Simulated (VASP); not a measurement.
InTe:

```
Te In
1.0
     0.00000    3.08000    3.08000
     3.08000    0.00000    3.08000
     3.08000    3.08000    0.00000
Te In
1 1
Direct
  0.50000 0.50000 0.50000
  0.00000 0.00000 0.00000
```

- Program: VASP 6.6.1
- Task: single point
- Functional: PBE
- Potentials or basis: VASP PAW PBE potentials, release 64 (Te, In_d)
- Cutoff: 520 eV
- k mesh: 8 × 8 × 8
- Occupations: fermi-dirac, width 0.05 eV
- Spin: no spin polarisation

On this cell: pressure 3.0 GPa; largest force zero by symmetry; band gap on the k mesh none (metal or under the smearing width).

The same run follows on a disturbed copy (atoms moved at random, drawn with an rms of 0.05 Å):

```
Te In
1.0
     0.00000    3.08000    3.08000
     3.08000    0.00000    3.08000
     3.08000    3.08000    0.00000
Te In
1 1
Direct
  0.50239 0.50564 0.49263
  0.00029 0.98794 0.00505
```

Problem. What changes?

Solution. The energy (extrapolated to zero smearing) moves by +2.5 meV/atom; pressure 3.1 GPa; largest force 0.141 eV/Å; band gap on the k mesh none (metal or under the smearing width).

Forces in eV/Å, atoms in the order of the input:
```
Te  -0.032  0.062 -0.122
In   0.032 -0.062  0.122
```

Stress tensor (GPa, compression positive):
```
 2.99  0.00  0.00
 0.00  3.04 -0.01
 0.00 -0.01  3.23
```

Timing: of two timed runs behind this (PBE single point; inputs of 2 atoms), the shorter needed 12 s of wall time and the longer 2.1 min, on one MPI rank of AMD EPYC 9R45 (Zen 5). Launch command: `mpirun -np 1 vasp_std > vasp.out`. The hosts were shared with other jobs.
